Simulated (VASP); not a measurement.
Crystal: Cu2WS4.

```
CELL_PARAMETERS angstrom
5.41401 0.00000 0.00000
0.00000 5.41401 0.00000
0.00000 0.00000 5.48393
ATOMIC_POSITIONS crystal
W 0.00000 0.00000 0.00000
Cu 0.50000 0.00000 0.00000
Cu 0.00000 0.50000 0.00000
S 0.76185 0.23815 0.23519
S 0.23815 0.23815 0.76481
S 0.76185 0.76185 0.76481
S 0.23815 0.76185 0.23519
```

The cell comes from a database or a generator and needn't be the stable form of this composition.

```yaml
Program: VASP 6.6.1
Task: single point
Functional: PBE
Potentials_or_basis: VASP PAW PBE potentials, release 64 (W_sv, Cu, S)
Cutoff: 520 eV
k_mesh: 5 × 5 × 5
Occupations: fermi-dirac, width 0.05 eV
Spin: no spin polarisation
```

On this cell: pressure 2.1 GPa; largest force 0.288 eV/Å; band gap on the k mesh 1.61 eV, indirect (least direct gap 1.81 eV).

The same run follows on a disturbed copy (atoms moved at random, drawn with an rms of 0.05 Å):

```
W Cu S
1.0
     5.41401    0.00000    0.00000
     0.00000    5.41401    0.00000
     0.00000    0.00000    5.48393
W Cu S
1 2 4
Cartesian
  0.0385 -0.0007 0.0243
  2.6784 0.0051 0.0674
  0.0265 2.7223 -0.0084
  4.1134 1.2719 1.3018
  1.2914 1.3039 4.1629
  4.0723 4.0746 4.1965
  1.2687 4.0858 1.3247
```

Task: What changes?

Result: The energy moves by +14.5 meV/atom; pressure 0.2 GPa; largest force 1.865 eV/Å; band gap on the k mesh 1.50 eV, indirect (least direct gap 1.71 eV).

Forces on the atoms (eV/Å):
```
W   -1.560 -0.402 -0.941
Cu   0.371 -0.136 -0.309
Cu  -0.259 -0.189 -0.065
S    0.339  0.094  0.081
S    0.027 -0.285  0.321
S    0.771  0.787  0.681
S    0.312  0.130  0.232
```

Stress tensor (GPa, compression positive):
```
 0.43 -0.85 -0.18
-0.85  0.30 -0.37
-0.18 -0.37 -0.14
```

Caveats: spin-orbit coupling is left out, which moves the levels of the heavy elements; an odd mesh through Γ misses points on the zone boundary, where band edges often lie; this functional lacks dispersion, which binds the layers, so the pressure and a relaxed spacing across them are unreliable (some runs).

Of two timed runs behind this (PBE single point; inputs of 7 atoms), the shorter took 3.3 min of wall time and the longer 14 min, on one MPI rank of Intel Xeon Platinum 8375C (Ice Lake). Launch command: `mpirun -np 1 vasp_std > vasp.out`. The hosts were shared with other jobs.
